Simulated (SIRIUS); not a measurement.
Write the native input for SIRIUS 7.10.0 that does the following.

| Quantity | Value |
| --- | --- |
| Task | single point |
| Functional | PBE |
| Potentials or basis | PseudoDojo 0.4.1 PBE standard (scalar relativistic) |
| Cutoff | 1152 eV |
| Density cutoff | 4606 eV |
| k mesh | 9 × 9 × 9 |
| Occupations | fermi-dirac, width 0.05 eV |
| Spin | no spin polarisation |
| Libxc names | ["XC_GGA_X_PBE", "XC_GGA_C_PBE"] |
| Energy tol | 1e-08 Ha |
| Density tol | 1e-06 |
| Mixer | anderson |
| Mixing beta | 0.7 |
| Max scf | 100 |

Crystal: TiRu.

```
Ru Ti
1.0
     3.06700    0.00000    0.00000
     0.00000    3.06700    0.00000
     0.00000    0.00000    3.06700
Ru Ti
1 1
Cartesian
  0.0000 0.0000 0.0000
  1.5335 1.5335 1.5335
```

One way to write it, as run:

sirius.json

```json
{
  "control": {
    "processing_unit": "cpu",
    "verbosity": 2,
    "num_bands_to_print": 22,
    "print_forces": true,
    "print_stress": true
  },
  "parameters": {
    "electronic_structure_method": "pseudopotential",
    "xc_functionals": ["XC_GGA_X_PBE", "XC_GGA_C_PBE"],
    "gk_cutoff": 9.2,
    "pw_cutoff": 18.4,
    "ngridk": [9, 9, 9],
    "shiftk": [0, 0, 0],
    "smearing": "fermi_dirac",
    "smearing_width": 0.0018374661,
    "num_bands": 22,
    "num_mag_dims": 0,
    "num_dft_iter": 100,
    "energy_tol": 1e-08,
    "density_tol": 1e-06
  },
  "iterative_solver": {
    "type": "davidson",
    "min_tolerance": 1e-10
  },
  "mixer": {
    "type": "anderson",
    "beta": 0.7,
    "max_history": 8
  },
  "settings": {
    "tol_ne": 1e-10
  },
  "unit_cell": {
    "lattice_vectors": [
      [5.795790024227, 0.0, 0.0],
      [0.0, 5.795790024227, 0.0],
      [0.0, 0.0, 5.795790024227]
    ],
    "atom_coordinate_units": "lattice",
    "atom_types": ["Ru", "Ti"],
    "atom_files": {
      "Ru": "Ru.json",
      "Ti": "Ti.json"
    },
    "atoms": {
      "Ru": [
        [0.0, 0.0, 0.0]
      ],
      "Ti": [
        [0.5, 0.5, 0.5]
      ]
    }
  }
}
```

Potentials or basis: PseudoDojo 0.4.1 PBE standard (scalar relativistic).

Command:

```console
$ upf_to_json Ru.upf
$ upf_to_json Ti.upf
$ OMP_NUM_THREADS=1 sirius.scf --input=sirius.json --output=out.json --task=0
```

It gave:

```yaml
Pressure: 3.4 GPa
Band_gap_on_the_k_mesh: none (metal or under the smearing width)
```

Wall time 44 s on 1 thread of Arm Neoverse V2, with other jobs on the host, peak memory 0.36 GiB.
